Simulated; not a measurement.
Te2W:

```
W Te
1.0
     3.49600    0.00000    0.00000
     0.00000    6.28200    0.00000
     0.00000    0.00000   14.07000
W Te
4 8
Direct
  0.00000 0.90050 0.50000
  0.50000 0.09950 0.00000
  0.50000 0.54140 0.51490
  0.00000 0.45860 0.01490
  0.50000 0.80020 0.36000
  0.00000 0.19980 0.86000
  0.00000 0.85170 0.11070
  0.50000 0.14830 0.61070
  0.50000 0.35590 0.15510
  0.00000 0.64410 0.65510
  0.00000 0.29410 0.40350
  0.50000 0.70590 0.90350
```

```yaml
Program: an electronic-structure code
Task: relaxation of cell and atoms
Functional: revPBE
Dispersion: D4
Potentials_or_basis: built-in PAW
Cutoff: "420 eV (not typed: the program's choice for these potentials)"
k_mesh: 8 × 5 × 2
Occupations: fermi-dirac, width 0.05 eV
Spin: no spin polarisation
```

At the start: volume 25.75 Å³/atom.

Problem. Where does the relaxation end?

Solution. It ends after 6 steps and the volume is 24.23 Å³/atom (-5.9 %); space group Pmn2_1 (No. 31, to 0.05 Å).

The path:
```
step  energy change (eV)  largest force (eV/Å)  volume (Å³)
   1              0.0000                0.2897       309.00
   2             -0.1247                0.0464       297.69
   3             -0.1597                0.0933       292.71
   4             -0.1628                0.0205       291.51
   5             -0.1639                0.0097       290.76
   6             -0.1601                0.0097       290.76
```

Final structure:
```
CELL_PARAMETERS angstrom
3.48673 0.00000 0.00000
0.00000 6.25933 0.00000
0.00000 0.00000 13.32268
ATOMIC_POSITIONS crystal
W 0.00000 0.89341 0.49953
W 0.50000 0.10659 0.99953
W 0.50000 0.53766 0.51532
W 0.00000 0.46234 0.01532
Te 0.50000 0.79673 0.35040
Te 0.00000 0.20327 0.85040
Te 0.00000 0.85771 0.11496
Te 0.50000 0.14229 0.61496
Te 0.50000 0.36098 0.16452
Te 0.00000 0.63902 0.66452
Te 0.00000 0.28838 0.39948
Te 0.50000 0.71162 0.89948
```

Caveat: the plane-wave basis is chosen anew once the cell has moved, so the energies of steps on either side of that aren't comparable; the PAW data sets come from PBE, with cores solved anew for the run's functional, which leaves a small shift of forces and pressure.

The revPBE+D4 cell relaxation behind this (12 atoms in its input) took 7.3 min on 2 threads of Arm Neoverse V1, with a peak memory of 1.1 GiB. Launch command: `dft run input.yaml --threads 2 --pin off --max-ram 5120MiB --backend cpu --events-out ev --progress --plain --runs-dir out`. The host was shared with other jobs. The program was a development build.
